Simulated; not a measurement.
Runs of the program on ScAl. It takes space group Pm-3m (No. 221, cubic). Conventional cell: a = 3.370 Å, b = 3.370 Å, c = 3.370 Å, α = 90.00°, β = 90.00°, γ = 90.00°. Sc (site symmetry m-3m) is surrounded by 8 Al at 2.92 Å. Around Al (site symmetry m-3m) lie 8 Sc at 2.92 Å. The cell comes from a database or a generator and needn't be the stable form of this composition.

```tsv
task	level	U	cell	cutoff (eV)	hubbard projectors	double counting	gap on the mesh (eV)	pressure (GPa)	relaxed volume (Å³/atom)
single point	PBE+U	Sc d U = 4 eV	as given	420	ortho-atomic (the default)	fll (the default)	none	(c)	-
single point	PBE+U	Sc d U = 2 eV	as given	420	ortho-atomic (the default)	fll (the default)	none	(b)	-
single point	PBE+U	Sc d U = 8 eV	as given	420	ortho-atomic (the default)	fll (the default)	none	13.6	-
relaxation of cell and atoms	RPBE	-	relaxed	420	-	-	none	0.0	19.83
single point	PBE+U	Sc d U = 6 eV	as given	420	ortho-atomic (the default)	fll (the default)	none	(a)	-
relaxation of cell and atoms	revPBE	-	relaxed	420	-	-	none	0.0	19.69
single point	PBE+U	Sc d U = 3 eV	as given	420	ortho-atomic (the default)	fll (the default)	none	4.5	-
relaxation of cell and atoms	r2SCAN	-	relaxed	500	-	-	none	0.0	19.14
```

Alike in all rows: potentials or basis built-in PAW; no spin polarisation; k mesh 8 × 8 × 8; smearing fermi-dirac 0.05 eV.

Estimate the missing entries.

(a) 9.4; (b) 3.1; (c) 5.9.

Caveats: U without spin polarisation on a metal has little footing (some runs); the U is typed as a test and isn't derived for this compound (some runs); the plane-wave basis is chosen anew once the cell has moved, so the energies of steps on either side of that aren't comparable (some runs); the PAW data sets come from PBE, with cores solved anew for the run's functional, which leaves a small shift of forces and pressure (some runs).

A gap of «none» marks a metal or a gap under the smearing width.

Wall times with 2 atoms in the input: PBE+U single point (5 runs), 1.1 to 1.4 s each; RPBE cell relaxation, 3.1 s; revPBE cell relaxation, 3.2 s; r2SCAN cell relaxation, 3.2 s. They ran on 2 threads of Arm Neoverse V1. Launch command: `dft run input.yaml --threads 2 --pin off --max-ram 5632MiB --backend cpu --events-out ev --progress --plain --runs-dir out`. This isn't a like-for-like benchmark. The hosts were shared, and the program was a development build.
